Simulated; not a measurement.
A relaxation computed with an electronic-structure code, from input to last step.

```yaml
crystal:
  lattice:
    - [4.8339843998, 0.0, 0.0]
    - [0.0, 9.6578493606, 0.0]
    - [0.0, 0.0, 5.1125207223]
  atoms:
    - { symbol: Zr, position: [0.7563285798, 0.3851542376, 0.9662131262] }
    - { symbol: Zr, position: [0.2436714202, 0.8851542376, 0.5337868738] }
    - { symbol: Zr, position: [0.7436714202, 0.6148457624, 0.4662131262] }
    - { symbol: Zr, position: [0.2563285798, 0.1148457624, 0.0337868738] }
    - { symbol: Zr, position: [0.2436714202, 0.6148457624, 0.0337868738] }
    - { symbol: Zr, position: [0.7563285798, 0.1148457624, 0.4662131262] }
    - { symbol: Zr, position: [0.2563285798, 0.3851542376, 0.5337868738] }
    - { symbol: Zr, position: [0.7436714202, 0.8851542376, 0.9662131262] }
    - { symbol: O, position: [0.6618652884, 0.2993021346, 0.6081420349] }
    - { symbol: O, position: [0.3381347116, 0.7993021346, 0.8918579651] }
    - { symbol: O, position: [0.8381347116, 0.7006978654, 0.1081420349] }
    - { symbol: O, position: [0.1618652884, 0.2006978654, 0.3918579651] }
    - { symbol: O, position: [0.3381347116, 0.7006978654, 0.3918579651] }
    - { symbol: O, position: [0.6618652884, 0.2006978654, 0.1081420349] }
    - { symbol: O, position: [0.1618652884, 0.2993021346, 0.8918579651] }
    - { symbol: O, position: [0.8381347116, 0.7993021346, 0.6081420349] }
    - { symbol: O, position: [0.9971098019, 0.4736370228, 0.2620353521] }
    - { symbol: O, position: [0.0028901981, 0.9736370228, 0.2379646479] }
    - { symbol: O, position: [0.5028901981, 0.5263629772, 0.7620353521] }
    - { symbol: O, position: [0.4971098019, 0.0263629772, 0.7379646479] }
    - { symbol: O, position: [0.0028901981, 0.5263629772, 0.7379646479] }
    - { symbol: O, position: [0.9971098019, 0.0263629772, 0.7620353521] }
    - { symbol: O, position: [0.4971098019, 0.4736370228, 0.2379646479] }
    - { symbol: O, position: [0.5028901981, 0.9736370228, 0.2620353521] }
basis:
  ecutwfc: 500
kpoints:
  mp_grid: { grid: [6, 4, 4] }
hamiltonian:
  xc: r2scan
scf:
  occupations: { method: gaussian, width: 0.02 }
output:
  forces: true
  stress: true
  eigenvalues: true
relax:
  adjacent_minimum: "off"
  f_tol: 0.01
  max_steps: 30
  cell: { stress_tol: 0.1, fix: [volume] }
```

```bash
dft run input.yaml --threads 4 --pin off --max-ram 10240MiB --backend cpu --events-out ev --progress --plain --runs-dir out
```

All numbers below come from DFT r2SCAN, scalar-relativistic, plane waves, PAW.

The volume is held at 0.88 times that of the relaxed cell.

Of 7 frames 6 are shown, positions in Å and forces in eV/Å; the SCF threshold varies from step to step. Steps run on the plane waves of an earlier cell, with a Pulay correction in the pressure. The basis is chosen afresh for the last frame, the zero of the energies, and at times for earlier ones too; energy and pressure can step there, also at an unchanged geometry. Where two frames share a geometry here, they differ by under 2 meV/atom and 0.3 GPa. The mark taken_back stands on steps that the optimiser undid.

```xyz
24
Lattice="4.8340 0.0000 0.0000 0.0000 9.6578 0.0000 0.0000 0.0000 5.1125" Properties=species:S:1:pos:R:3:forces:R:3 pbc="T T T" step=1 free_energy_over_end_meV_per_atom=3.66 pressure_GPa=35.89
Zr    3.6561    3.7198    4.9398   -0.0120    0.0574    0.0372
Zr    1.1779    8.5487    2.7290    0.0120    0.0574   -0.0372
Zr    3.5949    5.9381    2.3835    0.0120   -0.0574    0.0372
Zr    1.2391    1.1092    0.1727   -0.0120   -0.0574   -0.0372
Zr    1.1779    5.9381    0.1727    0.0120   -0.0574   -0.0372
Zr    3.6561    1.1092    2.3835   -0.0120   -0.0574    0.0372
Zr    1.2391    3.7198    2.7290   -0.0120    0.0574   -0.0372
Zr    3.5949    8.5487    4.9398    0.0120    0.0574    0.0372
O     3.1994    2.8906    3.1091    0.0650    0.1498   -0.1196
O     1.6345    7.7195    4.5596   -0.0650    0.1498    0.1196
O     4.0515    6.7672    0.5529   -0.0650   -0.1498   -0.1196
O     0.7825    1.9383    2.0034    0.0650   -0.1498    0.1196
O     1.6345    6.7672    2.0034   -0.0650   -0.1498    0.1196
O     3.1994    1.9383    0.5529    0.0650   -0.1498   -0.1196
O     0.7825    2.8906    4.5596    0.0650    0.1498    0.1196
O     4.0515    7.7195    3.1091   -0.0650    0.1498   -0.1196
O     4.8200    4.5743    1.3397   -0.0034   -0.0981   -0.0085
O     0.0140    9.4032    1.2166    0.0034   -0.0981    0.0085
O     2.4310    5.0835    3.8959    0.0034    0.0981   -0.0085
O     2.4030    0.2546    3.7729   -0.0034    0.0981    0.0085
O     0.0140    5.0835    3.7729    0.0034    0.0981    0.0085
O     4.8200    0.2546    3.8959   -0.0034    0.0981   -0.0085
O     2.4030    4.5743    1.2166   -0.0034   -0.0981    0.0085
O     2.4310    9.4032    1.3397    0.0034   -0.0981   -0.0085
24
Lattice="4.8190 0.0000 0.0000 0.0000 9.6552 0.0000 0.0000 0.0000 5.1298" Properties=species:S:1:pos:R:3:forces:R:3 pbc="T T T" step=2 free_energy_over_end_meV_per_atom=1.68 pressure_GPa=34.45
Zr    3.6497    3.7179    4.9508   -0.1018    0.0932    0.0922
Zr    1.1694    8.5455    2.7439    0.1018    0.0932   -0.0922
Zr    3.5789    5.9373    2.3859    0.1018   -0.0932    0.0922
Zr    1.2402    1.1097    0.1790   -0.1018   -0.0932   -0.0922
Zr    1.1694    5.9373    0.1790    0.1018   -0.0932   -0.0922
Zr    3.6497    1.1097    2.3859   -0.1018   -0.0932    0.0922
Zr    1.2402    3.7179    2.7439   -0.1018    0.0932   -0.0922
Zr    3.5789    8.5455    4.9508    0.1018    0.0932    0.0922
O     3.2151    2.9081    3.0993    0.0973    0.0594   -0.0234
O     1.6039    7.7357    4.5955   -0.0973    0.0594    0.0234
O     4.0134    6.7471    0.5344   -0.0973   -0.0594   -0.0234
O     0.8056    1.9195    2.0306    0.0973   -0.0594    0.0234
O     1.6039    6.7471    2.0306   -0.0973   -0.0594    0.0234
O     3.2151    1.9195    0.5344    0.0973   -0.0594   -0.0234
O     0.8056    2.9081    4.5955    0.0973    0.0594    0.0234
O     4.0134    7.7357    3.0993   -0.0973    0.0594   -0.0234
O     4.8038    4.5626    1.3472   -0.0069   -0.0142   -0.0237
O     0.0152    9.3902    1.2178    0.0069   -0.0142    0.0237
O     2.4247    5.0925    3.9121    0.0069    0.0142   -0.0237
O     2.3943    0.2649    3.7827   -0.0069    0.0142    0.0237
O     0.0152    5.0925    3.7827    0.0069    0.0142    0.0237
O     4.8038    0.2649    3.9121   -0.0069    0.0142   -0.0237
O     2.3943    4.5626    1.2178   -0.0069   -0.0142    0.0237
O     2.4247    9.3902    1.3472    0.0069   -0.0142   -0.0237
24
Lattice="4.7988 0.0000 0.0000 0.0000 9.6494 0.0000 0.0000 0.0000 5.1545" Properties=species:S:1:pos:R:3:forces:R:3 pbc="T T T" step=3 free_energy_over_end_meV_per_atom=0.68 pressure_GPa=32.84
Zr    3.6346    3.7175    4.9782   -0.1161   -0.0743    0.0116
Zr    1.1642    8.5422    2.7536    0.1161   -0.0743   -0.0116
Zr    3.5636    5.9319    2.4009    0.1161    0.0743    0.0116
Zr    1.2352    1.1072    0.1763   -0.1161    0.0743   -0.0116
Zr    1.1642    5.9319    0.1763    0.1161    0.0743   -0.0116
Zr    3.6346    1.1072    2.4009   -0.1161    0.0743    0.0116
Zr    1.2352    3.7175    2.7536   -0.1161   -0.0743   -0.0116
Zr    3.5636    8.5422    4.9782    0.1161   -0.0743    0.0116
O     3.2358    2.9280    3.1004    0.1008   -0.1051   -0.0001
O     1.5630    7.7527    4.6314   -0.1008   -0.1051    0.0001
O     3.9624    6.7214    0.5231   -0.1008    0.1051   -0.0001
O     0.8364    1.8967    2.0541    0.1008    0.1051    0.0001
O     1.5630    6.7214    2.0541   -0.1008    0.1051    0.0001
O     3.2358    1.8967    0.5231    0.1008    0.1051   -0.0001
O     0.8364    2.9280    4.6314    0.1008   -0.1051    0.0001
O     3.9624    7.7527    3.1004   -0.1008   -0.1051   -0.0001
O     4.7824    4.5563    1.3525    0.0137   -0.0032   -0.0082
O     0.0164    9.3810    1.2248   -0.0137   -0.0032    0.0082
O     2.4158    5.0931    3.9297   -0.0137    0.0032   -0.0082
O     2.3830    0.2684    3.8021    0.0137    0.0032    0.0082
O     0.0164    5.0931    3.8021   -0.0137    0.0032    0.0082
O     4.7824    0.2684    3.9297    0.0137    0.0032   -0.0082
O     2.3830    4.5563    1.2248    0.0137   -0.0032    0.0082
O     2.4158    9.3810    1.3525   -0.0137   -0.0032   -0.0082
24
Lattice="4.7809 0.0000 0.0000 0.0000 9.7318 0.0000 0.0000 0.0000 5.1300" Properties=species:S:1:pos:R:3:forces:R:3 pbc="T T T" step=4 free_energy_over_end_meV_per_atom=0.76 pressure_GPa=31.67 taken_back
Zr    3.6132    3.7426    4.9630    0.0604    0.0499    0.0096
Zr    1.1677    8.6084    2.7319   -0.0604    0.0499   -0.0096
Zr    3.5582    5.9892    2.3980   -0.0604   -0.0499    0.0096
Zr    1.2227    1.1233    0.1669    0.0604   -0.0499   -0.0096
Zr    1.1677    5.9892    0.1669   -0.0604   -0.0499   -0.0096
Zr    3.6132    1.1233    2.3980    0.0604   -0.0499    0.0096
Zr    1.2227    3.7426    2.7319    0.0604    0.0499   -0.0096
Zr    3.5582    8.6084    4.9630   -0.0604    0.0499    0.0096
O     3.2960    2.9571    3.0741   -0.0903    0.0935   -0.0152
O     1.4849    7.8230    4.6208    0.0903    0.0935    0.0152
O     3.8754    6.7747    0.5091    0.0903   -0.0935   -0.0152
O     0.9055    1.9088    2.0559   -0.0903   -0.0935    0.0152
O     1.4849    6.7747    2.0559    0.0903   -0.0935    0.0152
O     3.2960    1.9088    0.5091   -0.0903   -0.0935   -0.0152
O     0.9055    2.9571    4.6208   -0.0903    0.0935    0.0152
O     3.8754    7.8230    3.0741    0.0903    0.0935   -0.0152
O     4.7716    4.6125    1.3325   -0.0214   -0.0553    0.0180
O     0.0094    9.4784    1.2325    0.0214   -0.0553   -0.0180
O     2.3998    5.1193    3.8974    0.0214    0.0553    0.0180
O     2.3811    0.2534    3.7975   -0.0214    0.0553   -0.0180
O     0.0094    5.1193    3.7975    0.0214    0.0553   -0.0180
O     4.7716    0.2534    3.8974   -0.0214    0.0553    0.0180
O     2.3811    4.6125    1.2325   -0.0214   -0.0553   -0.0180
O     2.3998    9.4784    1.3325    0.0214   -0.0553    0.0180
24
Lattice="4.7814 0.0000 0.0000 0.0000 9.6959 0.0000 0.0000 0.0000 5.1485" Properties=species:S:1:pos:R:3:forces:R:3 pbc="T T T" step=5 free_energy_over_end_meV_per_atom=0.00 pressure_GPa=32.12
Zr    3.6161    3.7314    4.9762   -0.0113   -0.0014    0.0046
Zr    1.1653    8.5794    2.7465    0.0113   -0.0014   -0.0046
Zr    3.5560    5.9644    2.4019    0.0113    0.0014    0.0046
Zr    1.2254    1.1165    0.1723   -0.0113    0.0014   -0.0046
Zr    1.1653    5.9644    0.1723    0.0113    0.0014   -0.0046
Zr    3.6161    1.1165    2.4019   -0.0113    0.0014    0.0046
Zr    1.2254    3.7314    2.7465   -0.0113   -0.0014   -0.0046
Zr    3.5560    8.5794    4.9762    0.0113   -0.0014    0.0046
O     3.2588    2.9443    3.0915    0.0043   -0.0021   -0.0037
O     1.5226    7.7922    4.6312   -0.0043   -0.0021    0.0037
O     3.9133    6.7516    0.5173   -0.0043    0.0021   -0.0037
O     0.8681    1.9036    2.0570    0.0043    0.0021    0.0037
O     1.5226    6.7516    2.0570   -0.0043    0.0021    0.0037
O     3.2588    1.9036    0.5173    0.0043    0.0021   -0.0037
O     0.8681    2.9443    4.6312    0.0043   -0.0021    0.0037
O     3.9133    7.7922    3.0915   -0.0043   -0.0021   -0.0037
O     4.7681    4.5847    1.3440   -0.0023   -0.0008    0.0022
O     0.0133    9.4326    1.2303    0.0023   -0.0008   -0.0022
O     2.4040    5.1112    3.9182    0.0023    0.0008    0.0022
O     2.3774    0.2633    3.8045   -0.0023    0.0008   -0.0022
O     0.0133    5.1112    3.8045    0.0023    0.0008   -0.0022
O     4.7681    0.2633    3.9182   -0.0023    0.0008    0.0022
O     2.3774    4.5847    1.2303   -0.0023   -0.0008   -0.0022
O     2.4040    9.4326    1.3440    0.0023   -0.0008    0.0022
24
Lattice="4.7810 0.0000 0.0000 0.0000 9.6985 0.0000 0.0000 0.0000 5.1475" Properties=species:S:1:pos:R:3:forces:R:3 pbc="T T T" step=7 free_energy_over_end_meV_per_atom=0.00 pressure_GPa=32.06
Zr    3.6152    3.7322    4.9757   -0.0001   -0.0003   -0.0002
Zr    1.1658    8.5815    2.7456    0.0001   -0.0003    0.0002
Zr    3.5563    5.9663    2.4019    0.0001    0.0003   -0.0002
Zr    1.2247    1.1170    0.1718   -0.0001    0.0003    0.0002
Zr    1.1658    5.9663    0.1718    0.0001    0.0003    0.0002
Zr    3.6152    1.1170    2.4019   -0.0001    0.0003   -0.0002
Zr    1.2247    3.7322    2.7456   -0.0001   -0.0003    0.0002
Zr    3.5563    8.5815    4.9757    0.0001   -0.0003   -0.0002
O     3.2604    2.9457    3.0900    0.0005   -0.0014   -0.0004
O     1.5206    7.7950    4.6313   -0.0005   -0.0014    0.0004
O     3.9111    6.7528    0.5162   -0.0005    0.0014   -0.0004
O     0.8699    1.9035    2.0575    0.0005    0.0014    0.0004
O     1.5206    6.7528    2.0575   -0.0005    0.0014    0.0004
O     3.2604    1.9035    0.5162    0.0005    0.0014   -0.0004
O     0.8699    2.9457    4.6313    0.0005   -0.0014    0.0004
O     3.9111    7.7950    3.0900   -0.0005   -0.0014   -0.0004
O     4.7676    4.5864    1.3434   -0.0001   -0.0008    0.0000
O     0.0134    9.4356    1.2304    0.0001   -0.0008    0.0000
O     2.4040    5.1121    3.9171    0.0001    0.0008    0.0000
O     2.3771    0.2629    3.8041   -0.0001    0.0008    0.0000
O     0.0134    5.1121    3.8041    0.0001    0.0008    0.0000
O     4.7676    0.2629    3.9171   -0.0001    0.0008    0.0000
O     2.3771    4.5864    1.2304   -0.0001   -0.0008    0.0000
O     2.4040    9.4356    1.3434    0.0001   -0.0008    0.0000
```

Time: 2.9 min on 4 threads of Intel(R) Xeon(R) 6975P-C (Granite Rapids), with other jobs on the host, peak memory 2.1 GiB.